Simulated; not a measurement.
## What DFT gives for Cs$_{2}$ThCl$_{6}$

```
Th Cl Cs
1.0
     7.68382    0.00000    0.00000
    -3.84191    6.65439    0.00000
     0.00000    0.00000    6.09337
Th Cl Cs
1 6 2
Direct
  0.00000 0.00000 0.00000
  0.17800 0.82200 0.25600
  0.17800 0.35600 0.25600
  0.64400 0.82200 0.25600
  0.82200 0.17800 0.74400
  0.35600 0.17800 0.74400
  0.82200 0.64400 0.74400
  0.33330 0.66670 0.75000
  0.66670 0.33330 0.25000
```

Method: PBE, no spin polarisation; PAW, plane waves to 420 eV, 4×4×4 Γ-centred mesh, gaussian occupations (width 0.1177 eV), atoms fixed.

Task: Is the cell too large or too small?

Result: The pressure is -2.4 GPa (compression positive), so with the atoms held at these fractions the cell would first shrink; the forces are large, so a full relaxation may end otherwise.

Task: What is the formation energy?

Result: -2.15 eV an atom against the elements' usual phases (free molecules for gases, crystals otherwise, with no correction for O₂ or N₂), so it is bound against them; other compounds may still compete. Relaxing would lower it.

Task: Which orbitals make up the band edges?

Result: Within 0.7 eV of the edges, the states project mainly on Cl p (95 %) below the gap and on Th f (94 %) above it.

Task: Give the Bader charges.

Result: Bader charges in e: Cs +0.88, Th +2.52, Cl -0.71. In the mean Th gives up most and Cl takes most.

Task: What do density and ELF say about some of the short contacts?

Result: Th–Cl at 2.84 Å: least valence density 0.34 e/Å³ and ELF 0.27 there. Cs–Cl at 3.65 Å: least valence density 0.05 e/Å³ and ELF 0.03 there, a closed-shell (ionic or weak) contact. Both are smooth PAW fields, read partly inside the augmentation spheres.

Task: Metal or insulator? Give the gap.

Result: The gap is 3.68 eV, indirect (the least direct gap found is 3.70 eV). A semilocal functional usually gives too small a gap.

Task: Which atom feels the largest force, and which way?

Result: The largest is on Cl2 (and as large on other atoms): 1.34 eV/Å, components (-0.95, 0.55, -0.76). It makes 1° with the line to a nearest neighbour, Th1 at 2.84 Å, pointing towards it.

Origin: a database entry at a rescaled volume. Caveats: no spin-orbit coupling, which can shift this gap by tenths of an eV.

The run behind this (9 atoms in its input) took 81 s of wall time on one thread (processor not recorded). The program was a development build.
